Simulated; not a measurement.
**TaRu: the effect of functional**

The system is TaRu.

```
Ta Ru
1.0
     1.64302   -2.32590    0.00000
     1.64302    2.32590    0.00000
     0.00000    0.00000    4.13449
Ta Ru
1 1
Direct
  0.50000 0.50000 0.50000
  0.00000 0.00000 0.00000
```

The cell comes from a database or a generator and needn't be the stable form of this composition.

The cell isn't the ideal one: volume scaled by 0.98.

Alike in all runs:

```yaml
Program: an electronic-structure code
Task: single point
Potentials_or_basis: built-in PAW
k_mesh: 10 × 10 × 7
Occupations: fermi-dirac, width 0.05 eV
Spin: no spin polarisation
```

| functional | cutoff | pressure (GPa) |
| --- | --- | --- |
| LDA | 420 eV (not typed: the program's choice for these potentials) | -9.4 |
| PBEsol | 420 eV (not typed: the program's choice for these potentials) | ? |
| r2SCAN | 500 eV (not typed: the program's choice for these potentials) | -0.2 |

Question: What does the run with functional PBEsol give?

Answer: Pressure -4.0 GPa.

Caveats: the PAW data sets come from PBE, with cores solved anew for the run's functional, which leaves a small shift of forces and pressure.

Wall times with 2 atoms in the input: LDA single point, 9.2 s; PBEsol single point, 9.9 s; r2SCAN single point, 16 s. They ran on 2 threads of Intel Xeon at 2.5 GHz (Skylake/Cascade Lake). Each time covers all that its run computed. The hosts were shared, so the times are rough. The program was a development build.
